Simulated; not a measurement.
The system is YbSe.

```
CELL_PARAMETERS angstrom
0.00000 2.93350 2.93350
2.93350 0.00000 2.93350
2.93350 2.93350 0.00000
ATOMIC_POSITIONS crystal
Yb 0.00000 0.00000 0.00000
Se 0.50000 0.50000 0.50000
```

Alike in all runs: program unnamed; functional PBEsol; potentials or basis built-in PAW; cutoff 420 eV (not typed: the program's choice for these potentials); k mesh 7 × 7 × 7; occupations fermi-dirac, width 0.05 eV.

Starts and where they ended:

| start | free energy over the lowest (meV/atom) | net moment (μB) | site or absolute moments (μB) | gap |
| --- | --- | --- | --- | --- |
| collinear spin, ferromagnetic start of up to 1.2 μB; fixed moment 1.2 | 500.7 | 1.20 | Yb +0.72; Se +0.08 | - |
| collinear spin, ferromagnetic start of up to 1.5 μB; fixed moment 1.5 | 762.7 | 1.50 | Yb +0.86; Se +0.14 | - |
| collinear spin, ferromagnetic start of up to 0.2 μB; fixed moment 0.2 | 13.4 | 0.20 | Yb +0.15; Se +0.00 | - |
| collinear spin, ferromagnetic start of up to 0.8 μB; fixed moment 0.8 | 228.1 | 0.80 | Yb +0.50; Se +0.03 | - |
| collinear spin, program default start; fixed moment 0 | 0.0 | 0.00 | - | - |
| collinear spin, ferromagnetic start of up to 0.5 μB; fixed moment 0.5 | 91.0 | 0.50 | Yb +0.32; Se +0.02 | - |
| collinear spin, ferromagnetic start of up to 2 μB; fixed moment 2 | 1263.7 | 2.00 | Yb +1.05; Se +0.26 | - |
| collinear spin, ferromagnetic start of up to 1 μB; fixed moment 1 | 351.4 | 1.00 | Yb +0.62; Se +0.05 | - |

All polarised runs hold their moment fixed, so the table maps the energy against it. A still lower state may exist.

Caveats: spin-orbit coupling is left out, which moves the levels of the heavy elements; the total moment is fixed, so each spin has its own Fermi level; without U or exact exchange the f levels are misplaced, which can close gaps and shift moments and volumes.

Time and hardware: 8 timed runs behind this (PBEsol single point; inputs of 2 atoms) needed 1.4 to 2.9 s of wall time each (median 2.2 s), on 2 threads of Arm Neoverse V2. Launch command: `dft run input.yaml --threads 2 --pin off --max-ram 5632MiB --backend cpu --events-out ev --progress --plain --runs-dir out`. The hosts were shared, so the times are rough. The program was a development build.
